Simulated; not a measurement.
# Convergence of Ga$_{2}$Cu with the k-point mesh

All numbers below come from DFT PBE, scalar-relativistic, plane waves, PAW.

```
Ga Cu
1.0
     2.83000    0.00000    0.00000
     0.00000    2.83000    0.00000
     0.00000    0.00000    5.83900
Ga Cu
2 1
Cartesian
  1.4150 1.4150 1.7225
  1.4150 1.4150 4.1165
  0.0000 0.0000 0.0000
```

```
plane-wave cutoff : 420 eV
occupation rule   : Gaussian smearing, 0.1 eV
spin treatment    : unpolarised
```

The atoms stay fixed while the k-point mesh is varied. ΔE is the energy extrapolated to zero smearing, less that of the reference run (24×24×12). The cell isn't necessarily relaxed at this level. The meshes are Γ-centred. Pressure is positive in compression.

**Question.** Tried: 1×1×1, 2×2×1, 4×4×2, 6×6×2, 8×8×4, 10×10×4, 10×10×6, 12×12×6, 14×14×8, 16×16×8, 22×22×10, 24×24×12. From which k-point mesh on does the energy per atom stay within 100, 10 and 1 meV of the reference?

**Answer.** 2×2×1 for 100 meV, 8×8×4 for 10 meV, 16×16×8 for 1 meV. The reference itself isn't shown to be converged. At 8×8×4, where the energy is within 10 meV, force components still miss by up to 0.066 eV/Å, where the largest force is 0.983 eV/Å.

| mesh | ΔE (meV/atom) | P (GPa) | largest change of a force component (eV/Å) | irreducible points |
| --- | --- | --- | --- | --- |
| 1×1×1 | -2552 | -17.59 | 3.164 | 1 |
| 2×2×1 | 37.0 | -5.94 | 0.137 | 3 |
| 4×4×2 | 12.5 | 2.68 | 0.039 | 12 |
| 6×6×2 | 17.7 | 1.26 | 0.284 | 20 |
| 8×8×4 | -3.09 | 1.07 | 0.066 | 45 |
| 10×10×4 | 1.61 | 1.30 | 0.026 | 63 |
| 10×10×6 | 7.07 | 1.33 | 0.023 | 84 |
| 12×12×6 | 0.12 | 1.24 | 0.006 | 112 |
| 14×14×8 | 2.79 | 1.34 | 0.001 | 180 |
| 16×16×8 | 0.02 | 1.48 | 0.028 | 225 |
| 22×22×10 | 0.21 | 1.33 | 0.011 | 468 |
| 24×24×12 | 0.00 | 1.28 | 0.000 | 637 |

6 further runs of this set didn't finish or converge.

Timing: 12 timed runs behind this (PBE single point; inputs of 3 atoms) took 0.31 to 13 s of wall time each (median 1.5 s), on 2 threads (processor not recorded). The program was a development build.
